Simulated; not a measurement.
# MgTe: how the settings move a relaxation

Question: which choices in the input matter for MgTe?

Computed with an electronic-structure code (reference: DFT, LDA, PAW with the program's default frozen-core files, scalar-relativistic; relaxation of cell and atoms, unless a step's input says otherwise).

### Step 1. The starting structure

Symmetry: P6_3mc, No. 186, hexagonal system. The conventional cell has a = 4.520 Å, b = 4.520 Å, c = 7.330 Å, α = 90.00°, β = 90.00°, γ = 120.00°. Around Mg (site symmetry 3m) lie 4 Te at 2.74 to 2.82 Å. Around Te (site symmetry 3m) lie 4 Mg at 2.74 to 2.82 Å.

Coordinates:

```cif
data_structure
_symmetry_space_group_name_H-M 'P6_3mc'
_symmetry_Int_Tables_number 186
_cell_length_a 4.5200
_cell_length_b 4.5200
_cell_length_c 7.3300
_cell_angle_alpha 90.000
_cell_angle_beta 90.000
_cell_angle_gamma 120.000
_cell_volume 129.69
loop_
_atom_site_label
_atom_site_type_symbol
_atom_site_symmetry_multiplicity
_atom_site_Wyckoff_symbol
_atom_site_fract_x
_atom_site_fract_y
_atom_site_fract_z
_atom_site_occupancy
Mg1 Mg 2 b 0.33333 0.66667 0.00000 1
Te1 Te 2 b 0.33333 0.66667 0.38500 1
```

### Step 2. Baseline

Input file input.yaml:

```yaml
crystal:
  lattice:
    - [4.52, 0.0, 0.0]
    - [-2.26, 3.9144348251, 0.0]
    - [0.0, 0.0, 7.33]
  atoms:
    - { symbol: Mg, position: [0.333333333333, 0.666666666667, 0.0] }
    - { symbol: Mg, position: [0.666666666667, 0.333333333333, 0.5] }
    - { symbol: Te, position: [0.333333333333, 0.666666666667, 0.385] }
    - { symbol: Te, position: [0.666666666667, 0.333333333333, 0.885] }
kpoints:
  mp_grid: { grid: [8, 8, 4] }
scf:
  occupations: { method: fermi_dirac, width: 0.05 }
hamiltonian:
  xc: lda
  pseudopotentials: { kind: paw }
relax:
  f_tol: 0.002
  max_steps: 80
  cell: {}
output:
  forces: true
  stress: true
  write_density: true
  write_potential: true
  elf: true
  volumetric_format: npy
```

The run is started by

```console
$ dft run input.yaml --threads 2 --pin off --max-ram 6144MiB --backend cpu --events-out ev --progress --plain --runs-dir out
```

From the output:

```text
[...]
Basis set: ecut = 420 eV, 2539 PW (Γ)
[...]
k-points: 30 of 256 (time reversal used)
[...]
SCF iter   1: F=—  HF=-17460.980211 eV  |F-HF|=—  |Δ(HF+E_count)|=         —  Δρ=5.07e-3  dr2=1.24e-2  ethr=1.77e-3  ⟨swp⟩=7.6  Hψ=4465  notcnv=0
preconditioner: auto → Resta (q_TF=auto, 2.343 Å⁻¹)  ε∞=3.3  [insulator: Δε(μ)=2.320 eV  Ē_g=8.644 eV  σ=0.050 eV  W_gap=1.00  n_scr=22 (ndim 8)  ℏωp=13.0 eV  f_vac=0.097  D(μ)=0.00/eV (n_scr^D=0)  ε∞_Penn≈3.3]
SCF iter   2: F=—  HF=-17460.971891 eV  |F-HF|=—  |Δ(HF+E_count)|=   8.32e-3  Δρ=2.17e-3  dr2=2.97e-3  ethr=2.39e-5  ⟨swp⟩=2.0  Hψ=2107  notcnv=0  defer=44
[...]
relax step   1: F+E_penalty+E_count = -17460.97143916 eV  Δ(F+E_penalty+E_count) = +0.000e0 eV  max|allowed force component| = 2.195e-1 eV/Å  Δτ_max = 0.0000 Å  P = -0.113 GPa  Ω = 129.691 Å³  (6 SCF iters, dr2 threshold 1.00e-7 eV, accepted)
[...]
relax step   2: F+E_penalty+E_count = -17460.97944929 eV  Δ(F+E_penalty+E_count) = -8.010e-3 eV  max|allowed force component| = 1.513e-1 eV/Å  Δτ_max = 0.0428 Å  P = +0.188 GPa  Ω = 128.647 Å³  energy of the carried Pulay correction = +1.205e-4 eV  (5 SCF iter
[...]
relax step   3: F+E_penalty+E_count = -17460.98475731 eV  Δ(F+E_penalty+E_count) = -5.308e-3 eV  max|allowed force component| = 1.625e-2 eV/Å  Δτ_max = 0.0147 Å  P = -0.042 GPa  Ω = 129.343 Å³  energy of the carried Pulay correction = +4.008e-5 eV  (5 SCF iter
[...]
relax step   4: F+E_penalty+E_count = -17460.98488189 eV  Δ(F+E_penalty+E_count) = -1.246e-4 eV  max|allowed force component| = 2.899e-4 eV/Å  Δτ_max = 0.0032 Å  P = +0.001 GPa  Ω = 129.200 Å³  energy of the carried Pulay correction = +5.657e-5 eV  (5 SCF iter
[...]
SCF iter   3: F=—  HF=-17460.984828 eV  |F-HF|=—  |Δ(HF+E_count)|=   2.77e-7  Δρ=1.65e-6  dr2=2.16e-10  ethr=8.46e-12  ⟨swp⟩=2.2  Hψ=1265  notcnv=0
SCF iter   4: F=-17460.984828 eV  HF=-17460.984828 eV  |F-HF|=1.46e-11  |Δ(HF+E_count)|=   6.36e-9  Δρ=1.26e-7  dr2=3.51e-11  ethr=1.00e-12  ⟨swp⟩=8.1  Hψ=5455  notcnv=0
[...]
relax step   5: F+E_penalty+E_count = -17460.98482809 eV  Δ(F+E_penalty+E_count) = +5.380e-5 eV  max|allowed force component| = 2.911e-4 eV/Å  Δτ_max = 0.0000 Å  P = +0.001 GPa  Ω = 129.200 Å³  stress off target by 6.19e-3 GPa  SCF on the basis re-selected at 
[...]
SCF converged after 4 iterations
Free energy (F): -17460.984828 eV
[...]
E sigma→0 (E₀):  -17460.984828 eV
Fermi energy:    5.765863 eV
[...]
  P = ⅓ Tr σ = 0.0011 GPa (0.011 kbar)
[...]
--- Relaxed structure (4 steps of the walk, 4 accepted, 1 SCFs on fresh bases) ---
[...]
```

Wall time 27 s (2 threads of Arm Neoverse V1, shared host); peak memory 0.4 GiB.

### Step 3. A further run, with the input changed

Edit input.yaml of step 2 so:

```diff
@@ -11,7 +11,7 @@
 kpoints:
-  mp_grid: { grid: [8, 8, 4] }
+  mp_grid: { grid: [6, 6, 4] }
 scf:
-  occupations: { method: fermi_dirac, width: 0.05 }
+  occupations: { method: fixed }
 hamiltonian:
-  xc: lda
+  xc: revpbe
   pseudopotentials: { kind: paw }
```

The run is started by

```console
$ dft run input.yaml --threads 2 --pin off --max-ram 6144MiB --backend cpu --events-out ev --progress --plain --runs-dir out
```

Output:

```text
Engine: dft
Pseudopotentials: kind: paw
Pseudopotential: Mg, paw, valence charge 10, recommended cutoff 420 eV (normal), Mg.paw
Pseudopotential: Te, paw, valence charge 16, recommended cutoff 420 eV (normal), Te.paw
Functional definition: revPBE
  parameter kappa = 1.245
  parameter beta = 0.06672455060314922
  exchange = pbe_x(kappa = kappa, mu = beta*pi^2/3)
  correlation = pbe_c(beta = beta)
Crystal: 4 atoms, lattice volume = 129.691 Å³
Basis set: ecut = 420 eV, 2539 PW (Γ), exchange–correlation on 64×64×100 points (8 copies of the dense FFT grid, shifted against one another)
Bands: 32, of which v1, the nominal top of the filled ones, is band 26 counted from 1 (25 counted from 0)
Symmetry: 12 space group operations
Space group: P63mc (ITA 186), of the structure as read, at distance tolerance 5.1e-5 Å
k-points: 21 of 144 (time reversal used)
Non-local potential: Mg, projectors of the file, l = 0: 3, l = 1: 2, l = 2: 1
Non-local potential: Te, projectors of the file, l = 0: 2, l = 1: 2, l = 2: 2, l = 3: 2
PAW form: soft (Blöchl's): semilocal exchange-correlation on the pseudo side does not see the compensation charge
PAW frozen core: Mg, regenerated for the run's functional, and the local potential with it (the file was generated under x = pbe(κ = 0.804, μ = 0.2195149727645171), c = pbe(β = 0.06672455060314922))
PAW frozen core: Te, regenerated for the run's functional, and the local potential with it (the file was generated under x = pbe(κ = 0.804, μ = 0.2195149727645171), c = pbe(β = 0.06672455060314922))
PAW one-centre angular grid: Mg, 110 points (default); XC on 64 Gauss nodes
PAW one-centre angular grid: Te, 590 points (default); XC on 64 Gauss nodes
Initial density: superposition of atomic densities (neutral atoms: chi_scale 0, normalization atom), corrected by the library's trained network
Initial wavefunctions: pseudopotential atomic-orbital guess
Functional: x = revpbe(κ = 1.245, μ = 0.2195149727645171), c = pbe(β = 0.06672455060314922)
SCF iter   1: F=—  HF=-17827.719380 eV  |F-HF|=—  |Δ(HF+E_count)|=         —  Δρ=1.59e-3  dr2=1.43e-3  ethr=1.77e-3  ⟨swp⟩=5.0  Hψ=2633  notcnv=0  defer=78
preconditioner: auto → Resta (q_TF=auto, 2.343 Å⁻¹)  ε∞=3.2  [insulator: Δε(μ)=2.695 eV  Ē_g=8.783 eV  n_scr=22 (ndim 8)  ℏωp=13.0 eV  f_vac=0.097  ε∞_Penn≈3.2]
SCF iter   2: F=—  HF=-17827.717355 eV  |F-HF|=—  |Δ(HF+E_count)|=   2.03e-3  Δρ=5.67e-4  dr2=2.71e-4  ethr=2.76e-6  ⟨swp⟩=2.8  Hψ=1512  notcnv=0  defer=82
SCF iter   3: F=—  HF=-17827.717479 eV  |F-HF|=—  |Δ(HF+E_count)|=   1.24e-4  Δρ=2.23e-4  dr2=6.24e-5  ethr=5.21e-7  ⟨swp⟩=2.0  Hψ=1183  notcnv=0  defer=82
SCF iter   4: F=—  HF=-17827.717614 eV  |F-HF|=—  |Δ(HF+E_count)|=   1.36e-4  Δρ=4.84e-5  dr2=4.70e-6  ethr=1.20e-7  ⟨swp⟩=2.0  Hψ=846  notcnv=0  defer=82
SCF iter   5: F=—  HF=-17827.717630 eV  |F-HF|=—  |Δ(HF+E_count)|=   1.58e-5  Δρ=1.83e-5  dr2=7.00e-7  ethr=9.04e-9  ⟨swp⟩=3.0  Hψ=1217  notcnv=0  defer=83
SCF iter   6: F=-17827.717634 eV  HF=-17827.717634 eV  |F-HF|=1.74e-7  |Δ(HF+E_count)|=   3.66e-6  Δρ=4.14e-6  dr2=4.94e-8  ethr=1.92e-10  ⟨swp⟩=8.0  Hψ=4559  notcnv=0
SCF 1 converged in 6 iterations: F = -17827.717634 eV  dr2 = 4.94e-8
relax step   1: F+E_penalty+E_count = -17827.71763407 eV  Δ(F+E_penalty+E_count) = +0.000e0 eV  max|allowed force component| = 2.360e-1 eV/Å  Δτ_max = 0.0000 Å  P = +3.391 GPa  Ω = 129.691 Å³  (6 SCF iters, dr2 threshold 1.00e-7 eV, accepted)
Crystal: 4 atoms, lattice volume = 147.068 Å³
Basis set: ecut = 420 eV, 2875 PW (Γ), exchange–correlation on 64×64×100 points (8 copies of the dense FFT grid, shifted against one another)
Initial density: handed on by an earlier stage of this run
Initial wavefunctions: those handed on with the density
iter 1 solved again at ethr=6.45e-5 eV; its pass at ethr=3.10e-3 eV (dr2=3.36e-2 eV) is discarded
SCF iter   1: F=—  HF=-17827.830388 eV  |F-HF|=—  |Δ(HF+E_count)|=         —  Δρ=3.93e-3  dr2=3.39e-2  ethr=6.45e-5  ⟨swp⟩=1.7  Hψ=3618  notcnv=0  defer=84
preconditioner: auto → Resta (q_TF=auto, 2.294 Å⁻¹)  ε∞=3.1  [insulator: Δε(μ)=2.345 eV  Ē_g=8.389 eV  n_scr=34 (ndim 8)  ℏωp=12.2 eV  f_vac=0.162  ε∞_Penn≈3.1]
SCF iter   2: F=—  HF=-17827.823743 eV  |F-HF|=—  |Δ(HF+E_count)|=   6.65e-3  Δρ=2.18e-3  dr2=1.11e-2  ethr=6.45e-5  ⟨swp⟩=2.4  Hψ=854  notcnv=0  defer=82
SCF iter   3: F=—  HF=-17827.824479 eV  |F-HF|=—  |Δ(HF+E_count)|=   7.37e-4  Δρ=5.19e-4  dr2=9.51e-4  ethr=2.14e-5  ⟨swp⟩=2.9  Hψ=842  notcnv=0  defer=82
SCF iter   4: F=—  HF=-17827.825425 eV  |F-HF|=—  |Δ(HF+E_count)|=   9.46e-4  Δρ=1.91e-4  dr2=8.44e-5  ethr=1.83e-6  ⟨swp⟩=2.0  Hψ=1187  notcnv=0  defer=82
SCF iter   5: F=—  HF=-17827.825698 eV  |F-HF|=—  |Δ(HF+E_count)|=   2.73e-4  Δρ=5.11e-5  dr2=6.69e-6  ethr=1.62e-7  ⟨swp⟩=2.0  Hψ=1189  notcnv=0  defer=82
SCF iter   6: F=-17827.825748 eV  HF=-17827.825745 eV  |F-HF|=2.45e-6  |Δ(HF+E_count)|=   4.68e-5  Δρ=1.31e-5  dr2=3.83e-7  ethr=7.69e-10  ⟨swp⟩=8.5  Hψ=4852  notcnv=0
SCF 2 converged in 6 iterations: F = -17827.825748 eV  dr2 = 3.83e-7
relax step   2: F+E_penalty+E_count = -17827.82574754 eV  Δ(F+E_penalty+E_count) = -1.081e-1 eV  max|allowed force component| = 5.195e-2 eV/Å  Δτ_max = 0.0367 Å  P = -1.109 GPa  Ω = 147.068 Å³  energy of the carried Pulay correction = -1.348e-3 eV  (6 SCF iters, dr2 threshold 4.00e-7 eV, accepted)
Crystal: 4 atoms, lattice volume = 142.388 Å³
Basis set: ecut = 420 eV, 2779 PW (Γ), exchange–correlation on 64×64×100 points (8 copies of the dense FFT grid, shifted against one another)
iter 1 solved again at ethr=3.52e-6 eV; its pass at ethr=3.10e-3 eV (dr2=1.83e-3 eV) is discarded
SCF iter   1: F=—  HF=-17827.846422 eV  |F-HF|=—  |Δ(HF+E_count)|=         —  Δρ=9.34e-4  dr2=1.90e-3  ethr=3.52e-6  ⟨swp⟩=2.9  Hψ=3315  notcnv=0  defer=83
preconditioner: auto → Resta (q_TF=auto, 2.307 Å⁻¹)  ε∞=3.2  [insulator: Δε(μ)=2.345 eV  Ē_g=8.433 eV  n_scr=34 (ndim 8)  ℏωp=12.4 eV  f_vac=0.121  ε∞_Penn≈3.2]
SCF iter   2: F=—  HF=-17827.845939 eV  |F-HF|=—  |Δ(HF+E_count)|=   4.84e-4  Δρ=5.21e-4  dr2=6.40e-4  ethr=3.52e-6  ⟨swp⟩=2.1  Hψ=830  notcnv=0  defer=82
SCF iter   3: F=—  HF=-17827.845935 eV  |F-HF|=—  |Δ(HF+E_count)|=   3.69e-6  Δρ=1.34e-4  dr2=4.49e-5  ethr=1.23e-6  ⟨swp⟩=2.0  Hψ=1150  notcnv=0  defer=82
SCF iter   4: F=—  HF=-17827.846014 eV  |F-HF|=—  |Δ(HF+E_count)|=   7.87e-5  Δρ=6.50e-5  dr2=4.07e-6  ethr=8.63e-8  ⟨swp⟩=2.0  Hψ=1194  notcnv=0  defer=79
SCF iter   5: F=—  HF=-17827.846017 eV  |F-HF|=—  |Δ(HF+E_count)|=   3.19e-6  Δρ=1.53e-5  dr2=5.16e-7  ethr=7.82e-9  ⟨swp⟩=2.0  Hψ=1184  notcnv=0  defer=78
SCF iter   6: F=-17827.846020 eV  HF=-17827.846020 eV  |F-HF|=3.10e-7  |Δ(HF+E_count)|=   2.89e-6  Δρ=5.95e-6  dr2=5.79e-8  ethr=7.69e-10  ⟨swp⟩=10.0  Hψ=4476  notcnv=0
SCF 3 converged in 6 iterations: F = -17827.846020 eV  dr2 = 5.79e-8
relax step   3: F+E_penalty+E_count = -17827.84602003 eV  Δ(F+E_penalty+E_count) = -2.027e-2 eV  max|allowed force component| = 3.659e-3 eV/Å  Δτ_max = 0.0075 Å  P = -0.170 GPa  Ω = 142.388 Å³  energy of the carried Pulay correction = -1.001e-3 eV  (6 SCF iters, dr2 threshold 4.00e-7 eV, accepted)
[... 9 lines left out ...]
relax step   4: F+E_penalty+E_count = -17827.84654678 eV  Δ(F+E_penalty+E_count) = -5.267e-4 eV  max|allowed force component| = 5.098e-3 eV/Å  Δτ_max = 0.0031 Å  P = -0.012 GPa  Ω = 141.676 Å³  energy of the carried Pulay correction = -9.478e-4 eV  (5 SCF iters, dr2 threshold 1.08e-7 eV, accepted)
[... 9 lines left out ...]
relax step   5: F+E_penalty+E_count = -17827.84657566 eV  Δ(F+E_penalty+E_count) = -2.888e-5 eV  max|allowed force component| = 5.779e-4 eV/Å  Δτ_max = 0.0016 Å  P = -0.002 GPa  Ω = 141.630 Å³  energy of the carried Pulay correction = -9.443e-4 eV  (5 SCF iters, dr2 threshold 1.62e-9 eV, accepted)
Basis set: ecut = 420 eV, 2779 PW (Γ), exchange–correlation on 64×64×108 points (8 copies of the dense FFT grid, shifted against one another)
Initial wavefunctions: pseudopotential atomic-orbital guess (no wavefunctions were taken with the density)
iter 1 solved again at ethr=1.73e-7 eV; its pass at ethr=3.10e-3 eV (dr2=9.02e-5 eV) is discarded
SCF iter   1: F=—  HF=-17827.840304 eV  |F-HF|=—  |Δ(HF+E_count)|=         —  Δρ=2.89e-4  dr2=5.09e-6  ethr=1.73e-7  ⟨swp⟩=3.4  Hψ=4291  notcnv=0  defer=82
preconditioner: auto → Resta (q_TF=auto, 2.309 Å⁻¹)  ε∞=3.2  [insulator: Δε(μ)=2.402 eV  Ē_g=8.470 eV  n_scr=34 (ndim 8)  ℏωp=12.5 eV  f_vac=0.127  ε∞_Penn≈3.2]
SCF iter   2: F=—  HF=-17827.845587 eV  |F-HF|=—  |Δ(HF+E_count)|=   5.28e-3  Δρ=1.46e-4  dr2=7.45e-7  ethr=9.79e-9  ⟨swp⟩=3.5  Hψ=1215  notcnv=0  defer=82
SCF iter   3: F=—  HF=-17827.847364 eV  |F-HF|=—  |Δ(HF+E_count)|=   1.78e-3  Δρ=3.25e-5  dr2=1.20e-7  ethr=1.43e-9  ⟨swp⟩=2.9  Hψ=1078  notcnv=0  defer=82
SCF iter   4: F=—  HF=-17827.847452 eV  |F-HF|=—  |Δ(HF+E_count)|=   8.81e-5  Δρ=6.13e-6  dr2=3.38e-8  ethr=2.30e-10  ⟨swp⟩=2.3  Hψ=913  notcnv=0  defer=82
SCF iter   5: F=—  HF=-17827.847455 eV  |F-HF|=—  |Δ(HF+E_count)|=   2.64e-6  Δρ=1.22e-6  dr2=6.94e-9  ethr=6.50e-11  ⟨swp⟩=2.0  Hψ=806  notcnv=0  defer=82
SCF iter   6: F=—  HF=-17827.847455 eV  |F-HF|=—  |Δ(HF+E_count)|=   1.80e-8  Δρ=3.90e-7  dr2=2.69e-10  ethr=1.34e-11  ⟨swp⟩=2.4  Hψ=940  notcnv=0  defer=82
SCF iter   7: F=-17827.847455 eV  HF=-17827.847455 eV  |F-HF|=5.09e-10  |Δ(HF+E_count)|=  8.04e-10  Δρ=1.21e-7  dr2=2.21e-11  ethr=1.00e-12  ⟨swp⟩=15.0  Hψ=4883  notcnv=0
SCF 6 converged in 7 iterations: F = -17827.847455 eV  dr2 = 2.21e-11
relax step   6: F+E_penalty+E_count = -17827.84745509 eV  Δ(F+E_penalty+E_count) = -8.794e-4 eV  max|allowed force component| = 5.733e-4 eV/Å  Δτ_max = 0.0000 Å  P = -0.003 GPa  Ω = 141.630 Å³  stress off target by 7.13e-3 GPa  SCF on the basis re-selected at this cell (its energy is not comparable with the rows above)  (7 SCF iters)
basis re-selected at this cell: Δ(F+E_penalty+E_count) = -8.794e-4 eV, ΔP = -0.002 GPa vs the last step (what re-selecting the basis moved, of the pressure what is left beyond the Pulay correction that the steps carried, after the strain that the cell walked since its last selection, with what the two solves' SCF thresholds leave and, on support functions, any second-order correction that the steps lacked; it is no measure of the basis error at this ecutwfc). The dense FFT grid was sized anew with the basis: this SCF ran on 32×32×54 points, the steps before it on 32×32×50, so part of this shift can come from that change (see relax.cell in the input reference). This SCF's stress stands 7.13e-3 GPa from its target on what of the cell is left free (relax.cell.stress_tol is 5.00e-2 GPa) and its largest allowed force component is 5.73e-4 eV/Å (relax.f_tol is 2.00e-3 eV/Å): within both
SCF converged after 7 iterations
Free energy (F): -17827.847455 eV
Harris-Foulkes:  -17827.847455 eV  (|F-HF|=5.09e-10)
Internal energy: -17827.847455 eV  (E = F + TS)
E sigma→0 (E₀):  -17827.847455 eV
Fermi energy:    3.963938 eV
--- Per-component energies (eV) ---
  E_band       = -1354.871288
  E_kinetic    = 510.675815
  E_local      = -6741.735577  (includes V_loc(G=0)·N_el)
  E_nonlocal   = -429.776205
  E_hartree    = 3202.794640
  E_xc         = -306.088857
  E_vxc        = -281.653843  (∫ρ·V_xc dr)
  E_paw        = -9928.015884  (= ΣΔE_a)
  E_vpaw       = -817.970495  (= ΣTr[D̂ρ^β])
  E_aug_tail   = -0.000381  (compensation charges beyond the density's cutoff)
  E_ewald      = -4135.608638
  E_core_change = -0.092369  (= ΣΔE_core)
  E_smearing   = -0.000000  (= −TS)
  E_closure    = -0.000000  (closes the sum)
  Σ components = -17827.847455   (vs F -17827.847455, Δ=0.00e0)
--- Forces (eV/Å), atoms counted from 1 ---
  atom   1  Mg    -0.00000000    -0.00000000     0.00057437
  atom   2  Mg     0.00000000     0.00000000     0.00057437
  atom   3  Te     0.00000000     0.00000000    -0.00057225
  atom   4  Te    -0.00000000    -0.00000000    -0.00057225
  max |Σ_I F_I| component: 4.24e-6 eV/Å
--- Stress (GPa, compression-positive) ---
       -0.001656       0.000000       0.000000
       -0.000000      -0.001656       0.000000
        0.000000       0.000000      -0.007133
  P = ⅓ Tr σ = -0.0035 GPa (-0.035 kbar)
--- Band table (eV; the first three rows and the last of 21) ---
  k-point 0: bands = ["-71.3810", "-71.3810", "-37.9973", "-37.9972", "-37.9961", "-37.9961", "-37.9961", "-37.9961", "-31.0921", "-31.0919", "-31.0917", "-31.0917", "-31.0916", "-31.0916", "-31.0852", "-31.0852", "-31.0849", "-31.0849", "-6.0607", "-5.5269", "0.9456", "3.5026", "3.5026", "3.9505", "3.9505", "3.9639", "6.3626", "6.9470", "9.2576", "9.2576", "9.6102", "10.1807"]
  k-point 1: bands = ["-71.3810", "-71.3810", "-37.9973", "-37.9972", "-37.9961", "-37.9961", "-37.9961", "-37.9961", "-31.0921", "-31.0920", "-31.0917", "-31.0917", "-31.0917", "-31.0917", "-31.0851", "-31.0851", "-31.0849", "-31.0849", "-5.9920", "-5.6164", "1.2579", "3.2264", "3.5626", "3.5626", "3.8787", "3.8787", "7.0285", "7.0897", "9.2950", "9.2950", "9.3803", "9.9159"]
  k-point 2: bands = ["-71.3810", "-71.3810", "-37.9973", "-37.9973", "-37.9961", "-37.9961", "-37.9961", "-37.9961", "-31.0920", "-31.0920", "-31.0917", "-31.0917", "-31.0917", "-31.0917", "-31.0850", "-31.0850", "-31.0850", "-31.0850", "-5.8144", "-5.8144", "2.0996", "2.0996", "3.7147", "3.7147", "3.7147", "3.7147", "7.3752", "7.3752", "9.5112", "9.5112", "9.5112", "9.5112"]
  k-point 20: bands = ["-71.3810", "-71.3810", "-37.9973", "-37.9973", "-37.9962", "-37.9962", "-37.9962", "-37.9962", "-31.0920", "-31.0920", "-31.0916", "-31.0916", "-31.0915", "-31.0915", "-31.0850", "-31.0850", "-31.0850", "-31.0850", "-5.4015", "-5.4015", "1.1976", "1.1976", "2.2049", "2.2049", "3.3839", "3.3839", "7.8777", "7.8777", "9.2209", "9.2209", "10.4042", "10.4042"]
--- Relaxed structure (5 steps of the walk, 5 accepted, 1 SCFs on fresh bases) ---
  F+E_penalty+E_count = -17827.84745509 eV   max|allowed force component| = 5.733e-4 eV/Å   (the final SCF, on the basis selected at the relaxed cell)
  cell:  # Å, volume = 141.6301 Å³
    - [4.650354602193348, 0.0, 8.598943580534651e-34]
    - [-2.325177301096674, 4.027325222105317, 4.384178944563114e-18]
    - [5.4849338204668295e-33, 8.209622359162266e-18, 7.562280590507654]
  atoms:
    - { symbol: Mg, position: [0.33333333333333337, 0.6666666666666667, 0.004180988969453144] }
    - { symbol: Mg, position: [0.6666666666666666, 0.33333333333333337, 0.5041809889694531] }
    - { symbol: Te, position: [0.33333333333333337, 0.6666666666666667, 0.38081901103054683] }
    - { symbol: Te, position: [0.6666666666666666, 0.33333333333333337, 0.8808190110305468] }
```

Wall time 25 s (2 threads of Arm Neoverse V1, shared host); peak memory 0.41 GiB.

### Step 4. Can this result be trusted?

The run converged and reported no error. Convergence says nothing about whether the input makes sense.

Fixed occupations are right only where a gap separates filled from empty bands at every k-point. This system has one (2.40 eV on the mesh), so they are sound here.

The occupations need no remedy; a run with other occupations serves as a check.

After a change of functional the difference of the totals has no physical meaning; the gap on the mesh goes from 2.43 to 2.40 eV and the final volume goes from 129.20 to 141.63 Å³. The k-point mesh and smearing changed too.

### Step 5. Side by side

| run | ending | energy change | pressure (GPa) | gap (eV) | force (eV/Å) | cycles | time |
| --- | --- | --- | --- | --- | --- | --- | --- |
| reference | converged | - | 0.0 | 2.43 | 0.00 | 25 | 27 s |
| 1: mp_grid.grid [6, 6, 4], occupations.method fixed, xc revpbe | converged | not comparable | 0.0 | 2.40 | 0.00 | 35 | 25 s |

What this shows: A change of functional puts the total energy on another scale; the gap on the mesh goes from 2.43 to 2.40 eV and the final volume goes from 129.20 to 141.63 Å³. The k-point mesh and smearing changed too. The gap of the reference lacks spin-orbit coupling, though the cell holds Te.

These are semilocal Kohn-Sham gaps, which aren't the measured quantity. Such gaps usually fall short of the measured ones; spin-orbit coupling, left out here, narrows gaps with Te, so the two errors partly cancel.
